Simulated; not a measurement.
# Ga as a substitutional atom in several crystals

Calculated with a plane-wave PAW code (scalar-relativistic, PAW set soft_2), not measured. Atoms are relaxed in small periodic supercells at the host's cell. Formation energies are those of the neutral defect, with atoms from and to the elements' standard states and no corrections; they are left out where an element with a U changes, an open 4f shell is known to end too high at times, atoms moved far or the cell holds a carrier in a band. Levels (charge-transition levels between lowest states, in eV over the host's valence band top) are given only between neighbouring charges that were both run, relaxed alike and hold no carrier in the host's bands; gaps are mostly too small at this level of theory, and levels shift with them. Distances are those to the atoms of the nearest element, out to 1.25 times the shortest (mean and range); atoms of other elements can lie among them. They are left out where the atom moved off its site or the cell is too small to hold the shell. Moments under 0.05 μB aren't shown.

| host | gap of the host (eV) | method | host atoms | formation energy (eV) | moment on the added atom (μB) | nearest element, host → defect (Å) | levels (eV) | notes |
| --- | --- | --- | --- | --- | --- | --- | --- | --- |
| Al2O3 (group 167), on Al | 6.0 | PBEsol | 40 | 3.06 | – | 6 O: 1.92 (1.86 to 1.97) → 1.98 (1.90 to 2.05) | – | – |
| Al2O3 (group 167), on Al | 5.9 | PBE | 40 | 3.12 | – | 6 O: 1.93 (1.87 to 1.99) → 1.99 (1.91 to 2.08) | – | – |
| SiO2 (group 122), on Si | 5.8 | PBEsol | 24 | – | – | 4 O: 1.62 → 1.82 | – | a |
| SiO2 (group 122), on Si | 5.7 | PBE | 24 | – | – | 4 O: 1.63 → 1.83 | – | a |
| HfSiO4 (group 141), on Hf | 5.4 | PBEsol | 36 | – | – | ? | – | a |
| HfSiO4 (group 141), on Hf | 5.3 | PBE | 36 | – | – | 8 O: 2.21 (2.14 to 2.28) → 2.22 (2.12 to 2.32) | – | a |
| ZrSiO4 (group 141), on Zr | 4.7 | PBEsol | 36 | – | – | 8 O: 2.20 (2.13 to 2.26) → 2.20 (2.10 to 2.30) | – | a |
| MgO (group 225), on Mg | 4.6 | PBEsol | 32 | 4.60 | 0.22 | 6 O: 2.11 → 2.17 | (+1/0) 4.52 | – |

Notes: a, the neutral cell holds a carrier in a band of the host.

Fill in the withheld row.

nearest element, host → defect (Å): 8 O: 2.18 (2.11 to 2.25) → 2.20 (2.09 to 2.30).

Caveats: atoms kept the symmetry of the start, so a distorted state could lie lower; small cells.

Time and hardware: 39 of the runs behind this needed 0.63 s to 1.7 min of wall time each (median 7.1 s), on 8 threads of Arm Neoverse V1 or Arm Neoverse V2. For example: PBE single point (2 runs, 24 to 40 atoms), 1.3 to 1.7 s each; PBEsol single point (5 runs, 24 to 40 atoms), 1.1 to 4.4 s each; PBEsol cell relaxation (5 runs, 2 to 12 atoms), 1.5 to 23 s each; PBE relaxation (3 runs, 24 to 40 atoms), 6.3 to 22 s each; PBEsol phonon run (4 runs), 4 s to 1.7 min each; PBE phonon run (2 runs), 28 to 81 s each. Launch command: `dft run input.yaml --threads 8 --pin off --max-ram 16384MiB --backend cpu --events-out ev --progress --plain --runs-dir out`. Each time covers all that its run computed. The machines were shared with other jobs. The program was a development build.
